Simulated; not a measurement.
# TiSb: structure and electronic properties

The task here is to estimate one member of a computed series from the others.

Method: DFT PBEsol, scalar-relativistic, plane waves, PAW.

## The starting structure

The structure is hexagonal, space group P6_3/mmc (No. 194). Conventional cell: a = 4.103 Å, b = 4.103 Å, c = 6.284 Å, α = 90.00°, β = 90.00°, γ = 120.00°. Ti (site symmetry -3m) has 6 Sb at 2.84 Å and 2 Ti at 3.14 Å as nearest neighbours. Around Sb (site symmetry -6m2) lie 6 Ti at 2.84 Å.

As a file:

```xyz
4
Lattice="4.1033 0.0000 0.0000 -2.0516 3.5536 0.0000 0.0000 0.0000 6.2836" Properties=species:S:1:pos:R:3 pbc="T T T"
Ti    0.0000    0.0000    0.0000
Ti    0.0000    0.0000    3.1418
Sb    0.0000    2.3690    1.5709
Sb    2.0516    1.1845    4.7127
```

The structure comes from the Crystallography Open Database.

Set-up of the first run:

(A quick probe on a coarse mesh, which set the mesh and smearing, is not shown.)

input.yaml

```yaml
crystal:
  lattice:
    - [4.1032991169, 0.0, 0.0]
    - [-2.0516495585, 3.5535612746, 0.0]
    - [0.0, 0.0, 6.2836]
  atoms:
    - { symbol: Ti, position: [0.0, 0.0, 0.0] }
    - { symbol: Ti, position: [0.0, 0.0, 0.5] }
    - { symbol: Sb, position: [0.3333333333, 0.6666666667, 0.25] }
    - { symbol: Sb, position: [0.6666666667, 0.3333333333, 0.75] }
basis:
  ecutwfc: 420
kpoints:
  mp_grid: { grid: [12, 12, 8] }
hamiltonian:
  xc: pbesol
scf:
  occupations: { method: gaussian, width: 0.1 }
output:
  forces: true
  stress: true
  eigenvalues: true
  write_density: true
  write_potential: true
  elf: true
  volumetric_format: npy
relax:
  adjacent_minimum: "off"
  f_tol: 0.005
  max_steps: 80
  cell: { stress_tol: 0.05 }
```

Started as:

```
> dft run input.yaml --threads 1 --pin off --max-ram 2560MiB --backend cpu --events-out ev --progress --plain --runs-dir out
```

Among the steps run: Full relaxation; Bands, states and charges; Point at V/V0 = 0.97; Volume × 1.03; Volume × 0.94; The cell scaled to 1.06 of its volume.

One of the session's tables, all rows but one given; the rest of the session is left out.

It belongs to the step «Equation of state». 

| volume (Å³/atom) | energy above the lowest point (meV/atom) | pressure (GPa) |
| --- | --- | --- |
| 20.025 | 26.1 | 6.92 |
| 20.664 | ? | ? |
| 21.303 | 0.0 | 0.00 |
| 21.942 | 5.6 | -2.72 |
| 22.581 | 21.4 | -5.06 |

Q: Estimate the row for volume (Å³/atom) = 20.664 from the others.

Worked estimate for «energy above the lowest point (meV/atom)». A straight line through the neighbours (20.025, 26.1) and (21.303, 0.0) gives 26.1 + (0.0 − 26.1) × (20.664 − 20.025) / (21.303 − 20.025) = 13.0; a parabola fitted to 3 rows on both sides gives 6.8.

As computed: energy above the lowest point (meV/atom): 6.2; pressure (GPa): 3.20. In «energy above the lowest point (meV/atom)» the line misses by +6.8 and the parabola by +0.6.

Wall time of the runs with 4 atoms in the input, where recorded: PBEsol single point (2 runs), 3 to 72 s each; PBEsol fixed-volume relaxation (4 runs), 39 to 40 s each; PBEsol cell relaxation, 86 s. They ran on one thread of Arm Neoverse V2. The times give a sense of scale, and aren't a controlled comparison. The hosts were shared with other jobs. The program was a development build.
